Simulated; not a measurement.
Predict the output of the script below (unnamed code through its Python package).

`fsm.py`
```python
'''Fixed-spin-moment curve of NaCoO2.'''

import dft as az
from tabulate import tabulate

structure = (
    az.Lattice.from_parameters(3.00972721, 3.00972721, 5.508271, alpha=90, beta=90, gamma=120)
    .space_group(164)
    .atom('Na', (0.0, 0.0, 0.5))
    .atom('Co', (0.0, 0.0, 0.0))
    .atom('O', (1 / 3, 2 / 3, 0.197512))
)

setup = (
    structure.calculation()
    .functional('pbesol')
    .pseudopotentials('paw')
    .kpoints(8, 8, 4)
    .basis(450)
    .scf(tolerance=1e-09)
    .occupations('fermi_dirac', width=100 * az.meV)
)
# a hard lock holds the total moment, with one Fermi level a spin
rows = []
for total in [0.0, 0.5, 1.0, 1.5, 2.0, 2.5, 3.0]:
    summary = setup.spin('collinear', total=total, lock='hard').run(threads=1, backend='cpu').report
    up, down = summary['spin_fermi_energies_ev']
    rows.append((total, summary['free_energy_ev'], up - down, summary['absolute_magnetization_mub']))
reference = rows[0][1]
rows = [(m, 1000 * (e - reference), split, size) for m, e, split, size in rows]
print(tabulate(rows, headers=['total muB', 'F - F(0) meV', 'EF up - down eV', 'absolute muB'], floatfmt='.4f', tablefmt='simple'))
best = min(rows, key=lambda row: row[1])
print(f'lowest at {best[0]} muB per cell, {best[1]:.1f} meV against the first point')
```

Output of `python fsm.py`:
```text
RunWarning: this spin-polarised run has no starting moment large enough to seed its density, and nothing else in its deck makes the two spin channels differ, so an SCF from that start keeps the [...]
  total muB    F - F(0) meV    EF up - down eV    absolute muB
-----------  --------------  -----------------  --------------
     0.0000          0.0000             0.0000          0.0000
     0.5000        104.5084             0.4787          0.5189
     1.0000        212.6443             0.3762          1.0174
     1.5000        291.5031             0.2571          1.5165
     2.0000        343.7589             0.1681          2.0158
     2.5000        379.9201             0.1310          2.5148
     3.0000        414.6162             0.1583          3.0151
lowest at 0.0 muB per cell, 0.0 meV against the first point
```
(Warnings from the package without file and line, shortened.)

The lowest point lies at 0 μB a cell, the first of the scan; at 3 μB the energy is 415 meV above the lowest.

With one magnetic atom the cell can hold only ferromagnetic order. Without a Hubbard U or exact exchange, semilocal functionals often make such 3d compounds metallic or too weakly gapped. The structure comes from a database of computed cells and needn't be a stable or known phase. Only points where the Fermi levels of the two spins meet (minima, maxima and zero moment) are free solutions; a shallow minimum can lie between the points. Timing: 52 s on 1 thread of Arm Neoverse V1, with other jobs on the host, peak memory 0.43 GiB.
